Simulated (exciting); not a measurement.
Runs of exciting sodium on LiBr. The structure is cubic, space group Fm-3m (No. 225). Conventional cell: a = 5.501 Å, b = 5.501 Å, c = 5.501 Å, α = 90.00°, β = 90.00°, γ = 90.00°. Around Br (site symmetry m-3m) lie 6 Li at 2.75 Å. Li (site symmetry m-3m) is surrounded by 6 Br at 2.75 Å. 

```csv
level,spin,smearing,nempty,maxscl,reducebf,gap on the mesh (eV)
BLYP,off,gaussian 0.05 eV,10,60,-,5.09
RPBE,off,gaussian 0.02 eV,10,60,-,(a)
LDA,"collinear, ferromagnetic start",gaussian 0.05 eV,20,90,0.5,4.64
PBEsol,off,gaussian 0.1 eV,10,60,-,4.77
```

Alike in all rows: task single point; potentials or basis all-electron LAPW+lo, shipped species files, valence relativity zora; cell as given; k mesh 8 × 8 × 8; rgkmax 7.6.

Question: Estimate the missing entries.

Answer: (a) 5.16.

Caveats: this treatment of relativity tilts energy against volume in heavier elements, by up to 2 % in the volume.

A k mesh can miss the band edges, and the runs leave out spin-orbit coupling on Br.

Runs at the PBE level aren't shown here.

Wall-clock times with 2 atoms in the input: PBEsol single point, 1.8 min; RPBE single point, 1.8 min; LDA single point, 2 min; BLYP single point, 2.2 min. They ran on one thread of Arm Neoverse V2. The times give a sense of scale, and aren't a controlled comparison. The hosts were shared with other jobs, which can slow a run.
